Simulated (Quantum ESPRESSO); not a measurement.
# Cu (Fm-3m) in Quantum ESPRESSO: notebook, part 2 of 4

Quantum ESPRESSO 7.5. Earlier steps stand in the parts before.

## Step 3: Wannier functions, PBEsol

pw.in

```
&CONTROL
  calculation = 'scf'
  prefix = 'pwscf'
  outdir = './tmp'
  pseudo_dir = './pseudo'
  tprnfor = .true.
  tstress = .true.
  disk_io = 'low'
/
&SYSTEM
  ibrav = 0
  nat = 1
  ntyp = 1
  ecutwfc = 56
  ecutrho = 448
  nbnd = 16
  occupations = 'smearing'
  smearing = 'fd'
  degauss = 0.00367493
/
&ELECTRONS
  conv_thr = 2d-10
  electron_maxstep = 120
  mixing_beta = 0.5
/
ATOMIC_SPECIES
Cu    63.5460 cu_pbesol_v1.2.uspp.F.UPF
CELL_PARAMETERS angstrom
   0.0000000000    1.8075000000    1.8075000000
   1.8075000000    0.0000000000    1.8075000000
   1.8075000000    1.8075000000    0.0000000000
ATOMIC_POSITIONS crystal
Cu     0.0000000000    0.0000000000    0.0000000000
K_POINTS automatic
10 10 10 0 0 0
```

nscf.in

```
&CONTROL
  calculation = 'nscf'
  prefix = 'pwscf'
  outdir = './tmp'
  pseudo_dir = './pseudo'
  disk_io = 'low'
/
&SYSTEM
  ibrav = 0
  nat = 1
  ntyp = 1
  ecutwfc = 56
  ecutrho = 448
  nbnd = 21
  occupations = 'smearing'
  smearing = 'fd'
  degauss = 0.00367493
  nosym = .true.
  noinv = .true.
/
&ELECTRONS
  conv_thr = 1d-09
  electron_maxstep = 120
  mixing_beta = 0.5
  diago_full_acc = .true.
  startingwfc = 'random'
/
ATOMIC_SPECIES
Cu    63.5460 cu_pbesol_v1.2.uspp.F.UPF
CELL_PARAMETERS angstrom
   0.0000000000    1.8075000000    1.8075000000
   1.8075000000    0.0000000000    1.8075000000
   1.8075000000    1.8075000000    0.0000000000
ATOMIC_POSITIONS crystal
Cu     0.0000000000    0.0000000000    0.0000000000
K_POINTS crystal
512
  0.00000000   0.00000000   0.00000000 1.95312500e-03
  0.00000000   0.00000000   0.12500000 1.95312500e-03
  0.00000000   0.00000000   0.25000000 1.95312500e-03
  0.00000000   0.00000000   0.37500000 1.95312500e-03
  0.00000000   0.00000000   0.50000000 1.95312500e-03
  0.00000000   0.00000000   0.62500000 1.95312500e-03
[... 504 lines left out ...]
  0.87500000   0.87500000   0.75000000 1.95312500e-03
  0.87500000   0.87500000   0.87500000 1.95312500e-03
```

pw2wan.in

```
&INPUTPP
  prefix = 'pwscf'
  outdir = './tmp'
  seedname = 'w'
  write_mmn = .true.
  write_amn = .true.
/
```

bands.in

```
&CONTROL
  calculation = 'bands'
  prefix = 'pwscf'
  outdir = './tmp'
  pseudo_dir = './pseudo'
  disk_io = 'low'
/
&SYSTEM
  ibrav = 0
  nat = 1
  ntyp = 1
  ecutwfc = 56
  ecutrho = 448
  nbnd = 21
  occupations = 'smearing'
  smearing = 'fd'
  degauss = 0.00367493
/
&ELECTRONS
  conv_thr = 1d-08
  electron_maxstep = 120
  mixing_beta = 0.5
  diago_full_acc = .true.
  startingwfc = 'random'
/
ATOMIC_SPECIES
Cu    63.5460 cu_pbesol_v1.2.uspp.F.UPF
CELL_PARAMETERS angstrom
   0.0000000000    1.8075000000    1.8075000000
   1.8075000000    0.0000000000    1.8075000000
   1.8075000000    1.8075000000    0.0000000000
ATOMIC_POSITIONS crystal
Cu     0.0000000000    0.0000000000    0.0000000000
K_POINTS crystal
61
  0.00000000   0.00000000   0.00000000 1
  0.05555600   0.00000000   0.05555600 1
  0.11111100   0.00000000   0.11111100 1
  0.16666700   0.00000000   0.16666700 1
  0.22222200   0.00000000   0.22222200 1
  0.27777800   0.00000000   0.27777800 1
[... 53 lines left out ...]
  0.54166700   0.08333300   0.54166700 1
  0.50000000   0.00000000   0.50000000 1
```

w.win

```
num_wann = 9
num_bands = 17
guiding_centres = true
dis_froz_max = 16.78
dis_num_iter = 600
dis_mix_ratio = 0.5
dis_conv_tol = 1.0d-9
num_iter = 1200
search_shells = 100
kmesh_tol = 1.0d-4
conv_tol = 1.0d-8
conv_window = 4
num_print_cycles = 200
fermi_energy = 15.7784
bands_plot = true
write_hr = true
mp_grid = 8 8 8
exclude_bands = 1-4
begin projections
Cu: s;p;d
end projections
begin unit_cell_cart
ang
  0.0000000000   1.8075000000   1.8075000000
  1.8075000000   0.0000000000   1.8075000000
  1.8075000000   1.8075000000   0.0000000000
end unit_cell_cart
begin atoms_frac
Cu   0.0000000000   0.0000000000   0.0000000000
end atoms_frac
begin kpoint_path
G   0.0000000000   0.0000000000   0.0000000000  X   0.5000000000   0.0000000000   0.5000000000
X   0.5000000000   0.0000000000   0.5000000000  W   0.5000000000   0.2500000000   0.7500000000
W   0.5000000000   0.2500000000   0.7500000000  K   0.3750000000   0.3750000000   0.7500000000
K   0.3750000000   0.3750000000   0.7500000000  G   0.0000000000   0.0000000000   0.0000000000
G   0.0000000000   0.0000000000   0.0000000000  L   0.5000000000   0.5000000000   0.5000000000
L   0.5000000000   0.5000000000   0.5000000000  U   0.6250000000   0.2500000000   0.6250000000
U   0.6250000000   0.2500000000   0.6250000000  W   0.5000000000   0.2500000000   0.7500000000
W   0.5000000000   0.2500000000   0.7500000000  L   0.5000000000   0.5000000000   0.5000000000
L   0.5000000000   0.5000000000   0.5000000000  K   0.3750000000   0.3750000000   0.7500000000
U   0.6250000000   0.2500000000   0.6250000000  X   0.5000000000   0.0000000000   0.5000000000
end kpoint_path
bands_num_points = 9
begin kpoints
  0.00000000   0.00000000   0.00000000
  0.00000000   0.00000000   0.12500000
  0.00000000   0.00000000   0.25000000
  0.00000000   0.00000000   0.37500000
  0.00000000   0.00000000   0.50000000
  0.00000000   0.00000000   0.62500000
[... 504 lines left out ...]
  0.87500000   0.87500000   0.75000000
  0.87500000   0.87500000   0.87500000
end kpoints
```

Potentials or basis: GBRV 1.5 PBEsol.

On the command line:

```bash
$ OMP_NUM_THREADS=1 pw.x -in pw.in > pw.out
$ OMP_NUM_THREADS=1 pw.x -in nscf.in > nscf.out
$ wannier90.x -pp w
$ OMP_NUM_THREADS=1 pw2wannier90.x -in pw2wan.in > pw2wan.out
$ wannier90.x w
$ OMP_NUM_THREADS=1 pw.x -in bands.in > bands.out
```

pw.out:

```text
This program is part of the open-source Quantum ESPRESSO suite
     for quantum simulation of materials; please cite
[... 9 lines left out ...]
     --------------------
     sticks:   dense  smooth     PW     G-vecs:    dense   smooth      PW
     Sum         721     361    121                12675     4573     893

     Using Slab Decomposition

     bravais-lattice index     =            0
     lattice parameter (alat)  =       4.8305  a.u.
     unit-cell volume          =      79.7006 (a.u.)^3
     number of atoms/cell      =            1
     number of atomic types    =            1
     number of electrons       =        19.00
     number of Kohn-Sham states=           16
     kinetic-energy cutoff     =      56.0000  Ry
     charge density cutoff     =     448.0000  Ry
     scf convergence threshold =      2.0E-10
     mixing beta               =       0.5000
     number of iterations used =            8  plain     mixing
     Exchange-correlation= SLA  PW   PSX  PSC
                           (   1   4  10   8   0   0   0)

     celldm(1)=   4.830501  celldm(2)=   0.000000  celldm(3)=   0.000000
     celldm(4)=   0.000000  celldm(5)=   0.000000  celldm(6)=   0.000000

     crystal axes: (cart. coord. in units of alat)
               a(1) = (   0.000000   0.707107   0.707107 )
               a(2) = (   0.707107   0.000000   0.707107 )
               a(3) = (   0.707107   0.707107   0.000000 )

     reciprocal axes: (cart. coord. in units 2 pi/alat)
               b(1) = ( -0.707107  0.707107  0.707107 )
               b(2) = (  0.707107 -0.707107  0.707107 )
               b(3) = (  0.707107  0.707107 -0.707107 )

     PseudoPot. # 1 for Cu read from file:
     cu_pbesol_v1.2.uspp.F.UPF
     Pseudo is Ultrasoft + core correction, Zval = 19.0
     Generated by new atomic code, or converted to UPF format
     Using radial grid of  867 points,  6 beta functions with:
                l(1) =   0
                l(2) =   0
                l(3) =   1
                l(4) =   1
                l(5) =   2
                l(6) =   2
     Q(r) pseudized with  8 coefficients,  rinner =    1.150   1.150   1.150
                                                       1.150   1.150

     atomic species   valence    mass     pseudopotential
     Cu               19.00    63.54600     Cu( 1.00)

     48 Sym. Ops., with inversion, found

   Cartesian axes

     site n.     atom                  positions (alat units)
         1        Cu     tau(   1) = (   0.0000000   0.0000000   0.0000000  )

     number of k points=    47  Fermi-Dirac smearing, width (Ry)=  0.0037
                       cart. coord. in units 2pi/alat
        k(    1) = (   0.0000000   0.0000000   0.0000000), wk =   0.0020000
        k(    2) = (   0.0707107   0.0707107  -0.0707107), wk =   0.0160000
        k(    3) = (   0.1414214   0.1414214  -0.1414214), wk =   0.0160000
        k(    4) = (   0.2121320   0.2121320  -0.2121320), wk =   0.0160000
        k(    5) = (   0.2828427   0.2828427  -0.2828427), wk =   0.0160000
        k(    6) = (  -0.3535534  -0.3535534   0.3535534), wk =   0.0080000
[... 39 lines left out ...]
        k(   46) = (  -0.0707107  -0.3535534   0.6363961), wk =   0.0480000
        k(   47) = (  -0.7071068   0.2828427   0.0000000), wk =   0.0240000

     Dense  grid:    12675 G-vectors     FFT dimensions: (  36,  36,  36)

     Smooth grid:     4573 G-vectors     FFT dimensions: (  24,  24,  24)

     Check: negative core charge=   -0.000002

     Initial potential from superposition of free atoms

     starting charge      18.0000, renormalised to      19.0000
     Starting wfcs are   13 randomized atomic wfcs +    3 random wfcs

     Self-consistent Calculation

     iteration #  1     ecut=    56.00 Ry     beta= 0.50
     Davidson diagonalization with overlap
     ethr =  1.00E-02,  avg # of iterations =  6.1

     total energy              =    -400.78631996 Ry
     estimated scf accuracy    <       5.42839161 Ry

     iteration #  2     ecut=    56.00 Ry     beta= 0.50
     Davidson diagonalization with overlap
     ethr =  1.00E-02,  avg # of iterations =  3.1

     total energy              =    -402.94692394 Ry
     estimated scf accuracy    <       5.85266243 Ry

     iteration #  3     ecut=    56.00 Ry     beta= 0.50
     Davidson diagonalization with overlap
     ethr =  1.00E-02,  avg # of iterations =  2.1
[... 134 lines left out ...]
     total energy              =    -403.51162233 Ry
     estimated scf accuracy    <          8.4E-09 Ry

     iteration # 23     ecut=    56.00 Ry     beta= 0.50
     Davidson diagonalization with overlap
     ethr =  4.44E-11,  avg # of iterations =  2.0

     total energy              =    -403.51162233 Ry
     estimated scf accuracy    <          1.0E-09 Ry

     iteration # 24     ecut=    56.00 Ry     beta= 0.50
     Davidson diagonalization with overlap
     ethr =  5.35E-12,  avg # of iterations =  1.1

     End of self-consistent calculation

          k = 0.0000 0.0000 0.0000 (   537 PWs)   bands (ev):

   -96.3430 -53.8232 -53.8232 -53.8232   6.4288  12.8849  12.8849  12.8849
    13.7216  13.7216  38.4452  41.0406  41.0406  41.0406  43.5609  43.5609

          k = 0.0707 0.0707-0.0707 (   555 PWs)   bands (ev):

   -96.3417 -53.8336 -53.8247 -53.8247   6.7920  12.8092  12.9501  12.9501
    13.6982  13.6982  35.9267  39.1786  40.1534  40.1534  44.9365  44.9365

          k = 0.1414 0.1414-0.1414 (   564 PWs)   bands (ev):

   -96.3381 -53.8610 -53.8288 -53.8288   7.8358  12.6553  13.0473  13.0473
    13.7203  13.7203  30.7832  38.6849  39.0514  39.0514  45.3896  45.4842

          k = 0.2121 0.2121-0.2121 (   567 PWs)   bands (ev):

   -96.3337 -53.8947 -53.8339 -53.8339   9.3342  12.6873  13.0017  13.0017
    13.9338  13.9338  25.9413  37.9184  38.3145  38.3145  43.1909  43.1909
[... 118 lines left out ...]
   -96.3259 -53.9173 -53.8611 -53.8611  10.9358  11.5956  14.2280  14.2553
    14.2553  15.2478  26.0313  29.5665  29.5665  33.7232  36.2919  57.3215

          k =-0.0707-0.6364 0.6364 (   562 PWs)   bands (ev):

   -96.3246 -53.9220 -53.8682 -53.8627  11.1042  11.5651  13.9980  14.1561
    14.3997  17.1890  24.0641  26.8119  29.3828  34.4532  37.9634  55.7366

          k = 0.0000-0.5657 0.5657 (   564 PWs)   bands (ev):

   -96.3243 -53.9154 -53.8809 -53.8595  11.4001  11.7114  13.4284  13.9850
    14.3203  19.3068  23.0831  23.5592  30.2228  34.9174  42.2252  53.4164

          k =-0.7071 0.0000 0.0000 (   588 PWs)   bands (ev):

   -96.3241 -53.9270 -53.8651 -53.8651  10.9925  11.4674  14.2827  14.4495
    14.4495  17.2817  22.9948  28.8549  28.8549  33.5195  36.1020  58.0097

          k = 0.2828 0.1414 0.0000 (   563 PWs)   bands (ev):

   -96.3353 -53.8713 -53.8423 -53.8332   8.7134  12.3949  13.0414  13.3418
    13.5077  14.0514  31.2565  31.8527  37.9314  39.3794  41.6707  46.2697

          k = 0.3536 0.2121-0.0707 (   564 PWs)   bands (ev):

   -96.3315 -53.8950 -53.8518 -53.8381  10.0953  12.3095  12.8176  13.3435
    13.8046  14.5666  26.6843  30.9700  35.4292  39.4974  43.2860  45.4656

          k =-0.2828-0.4243 0.5657 (   569 PWs)   bands (ev):

   -96.3284 -53.9150 -53.8574 -53.8433  11.1048  12.4906  12.7337  13.2378
    14.1465  15.6904  22.4643  31.0200  33.3442  38.9467  43.1017  47.8708

          k =-0.2121-0.3536 0.4950 (   562 PWs)   bands (ev):

   -96.3272 -53.9228 -53.8592 -53.8456  11.3160  12.4604  12.9997  13.1769
    14.2589  17.1631  19.9148  31.6059  32.0600  38.7084  42.8551  48.1621
[... 28 lines left out ...]
   -96.3258 -53.9145 -53.8668 -53.8600  11.1867  11.7186  13.4083  14.1063
    14.2534  16.3305  26.3604  27.2417  27.8762  36.6548  38.9678  51.6792

          k =-0.0707-0.4950 0.6364 (   568 PWs)   bands (ev):

   -96.3246 -53.9127 -53.8793 -53.8612  11.4911  11.8168  13.1199  13.8986
    14.3665  18.7655  23.6199  24.6520  28.0218  37.6393  42.5139  49.7601

          k =-0.0000-0.4243 0.5657 (   562 PWs)   bands (ev):

   -96.3247 -53.9004 -53.8945 -53.8567  11.8229  11.9754  12.7113  13.6995
    14.2567  20.2702  21.3856  24.1436  29.2035  38.4069  47.3744  47.4994

          k =-0.7071 0.1414 0.0000 (   568 PWs)   bands (ev):

   -96.3241 -53.9211 -53.8710 -53.8653  11.2100  11.6053  13.7539  14.1155
    14.4499  18.4124  23.1731  26.6378  27.2944  36.3268  38.7199  53.6411

          k =-0.1414-0.4243 0.7071 (   565 PWs)   bands (ev):

   -96.3253 -53.9065 -53.8818 -53.8578  11.7291  12.0936  12.5214  13.7597
    14.2499  18.0591  24.1103  25.6000  27.4386  41.6314  42.8039  46.4103

          k =-0.0707-0.3536 0.6364 (   560 PWs)   bands (ev):

   -96.3246 -53.9017 -53.8907 -53.8609  11.8320  12.2003  12.4336  13.6617
    14.3564  20.6560  21.2601  25.8619  26.0439  42.1878  43.8610  47.5034

          k =-0.7071 0.2828 0.0000 (   568 PWs)   bands (ev):

   -96.3241 -53.9056 -53.8865 -53.8655  11.6493  12.0310  12.7633  13.7558
    14.4504  20.6889  23.5004  23.7957  25.1985  41.2550  43.6751  47.1040

     the Fermi energy is    15.7784 ev

!    total energy              =    -403.51162233 Ry
     estimated scf accuracy    <          1.2E-11 Ry
     smearing contrib. (-TS)   =      -0.00036200 Ry
     internal energy E=F+TS    =    -403.51126033 Ry

     The total energy is F=E-TS. E is the sum of the following terms:
     one-electron contribution =    -268.17832702 Ry
     hartree contribution      =     145.34242280 Ry
     xc contribution           =     -38.39047826 Ry
     ewald contribution        =    -242.28487785 Ry

     convergence has been achieved in  24 iterations

     Forces acting on atoms (cartesian axes, Ry/au):

     atom    1 type  1   force =     0.00000000    0.00000000    0.00000000

     Total force =     0.000000     Total SCF correction =     0.000000

     Computing stress (Cartesian axis) and pressure

          total   stress  (Ry/bohr**3)                   (kbar)     P=      -64.08
  -0.00043564  -0.00000000  -0.00000000          -64.08       -0.00       -0.00
  -0.00000000  -0.00043564  -0.00000000           -0.00      -64.08       -0.00
  -0.00000000  -0.00000000  -0.00043564           -0.00       -0.00      -64.08

=------------------------------------------------------------------------------=
   JOB DONE.
=------------------------------------------------------------------------------=
```

Run time: 1.8 min. Hardware: 1 thread of AMD EPYC 9R45 (Zen 5), shared host; peak memory 0.13 GiB.

Results:

| Quantity | Value |
| --- | --- |
| Free energy | -5490.0553 eV |
| Pressure | -6.4 GPa |
| Band gap on the k mesh | none (metal or under the smearing width) |
| Total Wannier spread | 5.53 Å² over 9 functions |
| RMS miss of the Wannier bands | 0.014 eV |

Levels at the corners of the path, in eV from the Fermi level:
```
point  band 7  band 8  band 9  band 10  band 11  band 12
    Γ   -2.89   -2.89   -2.06    -2.06    22.67    25.26
    X   -1.50   -1.33   -1.33     1.50     7.22    13.08
    W   -3.42   -2.10   -1.33     6.26     6.26     8.42
    K   -2.64   -1.92   -1.53     4.39     5.80     7.91
    Γ   -2.89   -2.89   -2.06    -2.06    22.67    25.26
    L   -2.93   -1.48   -1.48    -0.99     3.86    21.15
    U   -2.64   -1.92   -1.53     4.39     5.80     7.91
    W   -3.42   -2.10   -1.33     6.26     6.26     8.42
    L   -2.93   -1.48   -1.48    -0.99     3.86    21.15
    K   -2.64   -1.92   -1.53     4.39     5.80     7.91
    U   -2.64   -1.92   -1.53     4.39     5.80     7.91
    X   -1.50   -1.33   -1.33     1.50     7.22    13.08
```

Wannier functions:
| function | nearest atom | distance (Å) | spread (Å²) | on-site energy from the reference level (eV) |
| --- | --- | --- | --- | --- |
| 1 | 1 Cu | 0.54 | 0.74 | 6.87 |
| 2 | 1 Cu | 0.54 | 0.75 | 6.86 |
| 3 | 1 Cu | 0.54 | 0.74 | 6.87 |
| 4 | 1 Cu | 0.54 | 0.74 | 6.88 |
| 5 | 1 Cu | 0.54 | 0.75 | 6.86 |
| 6 | 1 Cu | 0.00 | 0.36 | -2.24 |
| 7 | 1 Cu | 0.00 | 0.36 | -2.24 |
| 8 | 1 Cu | 0.54 | 0.74 | 6.88 |
| 9 | 1 Cu | 0.00 | 0.36 | -2.24 |

Parts of the spread (Å²): invariant 4.33, diagonal 0.002, off-diagonal 1.20, total 5.53. Against the direct bands the interpolation misses by 14 meV (root mean square) and 143 meV at most, for states up to 1 eV over the reference level.

Caveat: the k mesh is coarse.

(Part 2 of 4 ends here.)
